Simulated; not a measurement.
# Be2B: equation of state

An exercise on one series of results from a longer session: the logs are not shown, and one member is left open.

Computed with an electronic-structure code (DFT PBEsol, scalar-relativistic, unless a step's input says otherwise).

## The starting structure

Symmetry: Fm-3m, No. 225, cubic system. The conventional cell has a = 4.670 Å, b = 4.670 Å, c = 4.670 Å, α = 90.00°, β = 90.00°, γ = 90.00°. Be (site symmetry -43m) has 4 B at 2.02 Å in its first shell of neighbours. B (site symmetry m-3m) has 8 Be at 2.02 Å in its first shell of neighbours.

Coordinates:

```cif
data_structure
_symmetry_space_group_name_H-M 'Fm-3m'
_symmetry_Int_Tables_number 225
_cell_length_a 4.6700
_cell_length_b 4.6700
_cell_length_c 4.6700
_cell_angle_alpha 90.000
_cell_angle_beta 90.000
_cell_angle_gamma 90.000
_cell_volume 101.85
loop_
_atom_site_label
_atom_site_type_symbol
_atom_site_symmetry_multiplicity
_atom_site_Wyckoff_symbol
_atom_site_fract_x
_atom_site_fract_y
_atom_site_fract_z
_atom_site_occupancy
Be1 Be 8 c 0.25000 0.75000 0.75000 1
B1 B 4 a 0.00000 0.00000 0.00000 1
```

The file gives the conventional cell by its symmetry; the runs use the cell typed in the input.

The cell comes from a crystallographic database entry that wasn't checked; take it as a given geometry, which may be far from equilibrium.

Atoms are numbered in the order of the input: Be1, Be2, B3.

The first run:

File input.yaml:

```yaml
crystal:
  lattice:
    - [0.0, 2.2873335638, 2.2873335638]
    - [2.2873335638, 0.0, 2.2873335638]
    - [2.2873335638, 2.2873335638, 0.0]
  atoms:
    - { symbol: Be, position: [0.25, 0.25, 0.25] }
    - { symbol: Be, position: [0.75, 0.75, 0.75] }
    - { symbol: B, position: [0.0, 0.0, 0.0] }
kpoints:
  mp_grid: { grid: [12, 12, 12] }
  band_path:
    path:
      - [0.0, 0.0, 0.0]
      - [0.5, 0.0, 0.5]
      - [0.625, 0.25, 0.625]
      - [0.375, 0.375, 0.75]
      - [0.0, 0.0, 0.0]
      - [0.5, 0.5, 0.5]
      - [0.5, 0.25, 0.75]
      - [0.5, 0.0, 0.5]
    npoints: 5
scf:
  occupations: { method: fermi_dirac, width: 0.03 }
hamiltonian:
  xc: pbesol
  pseudopotentials: { kind: all_electron, lapw: { basis_error: 0.001 } }
output:
  forces: true
  stress: true
  eigenvalues: true
```

Run with:

```sh
> dft run input.yaml --threads 1 --pin off --max-ram 4096MiB --backend cpu --events-out ev --progress --plain --runs-dir out
```

Steps of the session up to this table: Volume × 0.94, LAPW; Volume × 0.94, PAW; Volume × 0.94, crystal datasets; Volume × 0.98, LAPW; Volume × 0.98, PAW; Volume × 0.98, crystal datasets; Volume × 1.01, LAPW; Volume × 1.01, PAW; Volume × 1.01, crystal datasets; Volume × 1.04, LAPW; Volume × 1.04, PAW; Volume × 1.04, crystal datasets.

One of the session's tables, all rows but one given; the rest of the session is left out.

It belongs to the step «The equation of state». 

| method | volume (Å³/atom) | pressure (GPa) |
| --- | --- | --- |
| LAPW | 7.978 | -2.15 |
| LAPW | 8.318 | -7.61 |
| LAPW | 8.487 | -9.99 |
| LAPW | 8.572 | -11.09 |
| LAPW | 8.827 | -14.12 |
| PAW | 7.978 | ? |
| PAW | 8.318 | -7.53 |
| PAW | 8.487 | -9.92 |
| PAW | 8.572 | -11.03 |
| PAW | 8.827 | -14.07 |
| crystal datasets | 7.978 | -2.16 |
| crystal datasets | 8.318 | -7.62 |
| crystal datasets | 8.487 | -9.99 |
| crystal datasets | 8.572 | -11.10 |
| crystal datasets | 8.827 | -14.12 |

**Question.** Estimate the row for PAW, 7.978.

As computed: pressure (GPa): -2.05. In the column «pressure (GPa)» it is the highest.

To keep in mind: Warnings in the runs' records: crystal datasets made.

Cost: 15 timed runs behind this (inputs of 3 atoms) took 1.9 to 24 s of wall time each (median 3.8 s), on one thread of Arm Neoverse V1. The hosts were shared with other jobs. The program was a development build.
